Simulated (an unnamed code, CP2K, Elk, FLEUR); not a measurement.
**ZnSe: energy against volume and a worked fit**

It takes space group F-43m (No. 216, cubic). The conventional cell has a = 5.668 Å, b = 5.668 Å, c = 5.668 Å, α = 90.00°, β = 90.00°, γ = 90.00°. Se (site symmetry -43m) is surrounded by 4 Zn at 2.45 Å. Zn (site symmetry -43m) is surrounded by 4 Se at 2.45 Å.

The cell was scaled at fixed shape and fractions and run with CP2K, GTH_POTENTIALS Se GTH-PADE-q6, Zn GTH-PADE-q12; TZVP-MOLOPT-PBE-GTH basis; LDA, k mesh 8 × 8 × 8 on the cell of 2 atoms, fermi-dirac occupations of 0.05 eV, no spin polarisation, no spin-orbit coupling. Energies are those that the program minimises, any entropy of the smearing included.

```tsv
V (Å³/atom)	energy over the lowest row (meV/atom)
21.3912	0.72
21.8463	0.00
22.3015	3.49
22.7566	?
23.2117	21.28
23.6669	34.80
24.1220	50.96
```

Fit the third-order Birch-Murnaghan form, give V0, B0 and B′, and predict the energy left open.

With y = (V0/V)^(2/3), E = E0 + (9 V0 B0/16) [(y - 1)³ B′ + (y - 1)² (6 - 4y)]. Least squares through the rows shown give V0 = 21.6906 Å³/atom, E0 = -0.25 meV, B0 = 73.36 GPa (1 eV/Å³ = 160.218 GPa) and B′ = 4.58, with a largest miss of 0.00 meV. At V = 22.7566 the form with these constants gives 10.72 meV; the run gave 10.72 meV an atom. Other set-ups at this level, from all their volumes (Å³/atom, GPa): Elk, all-electron APW+lo, large basis: V0 21.579, B0 71.73; FLEUR, all-electron, FLAPW: V0 21.564, B0 72.96; the unnamed code, all-electron LAPW, scalar-relativistic: V0 21.577, B0 71.7. Measured volume: 22.75 Å³/atom (pmc:9320402, doi:10.3390/ma15145002), so the fit lies -4.7 % from it. The runs are for a static lattice.

The fit puts equilibrium at 21.6906 Å³/atom, 4.7 % below the measured volume, the usual LDA overbinding: the functional favours the more uniform density of a compressed crystal and so shortens the polar-covalent Zn–Se bonds. The all-electron volumes are smaller still, so the contraction belongs mainly to the functional; the slight offset between set-ups probably reflects the pseudopotentials or the local basis.

The modulus of 73.36 GPa is higher than experiment usually gives for ZnSe, consistent with the contracted cell. Since B′ is positive, the lattice softens as it expands, and at the measured volume the same curve would give a lower modulus. The positive B′ also reflects the anharmonicity of the bond, with short-range repulsion rising faster on compression than attraction changes on stretching.

Recovering 10.72 meV at the omitted volume shows that the curve is smooth and interpolates well, not that LDA is accurate. With only one sampled volume below the fitted minimum, the behaviour under strong compression remains an extrapolation.

Wall-clock times with 2 atoms in the input, where recorded: LDA equation of state in the unnamed code, 3 min on one thread of Intel Xeon at 2.5 GHz (Skylake/Cascade Lake). Each time covers all that its run computed. The hosts were shared, so the times are rough. The unnamed code was a development build.
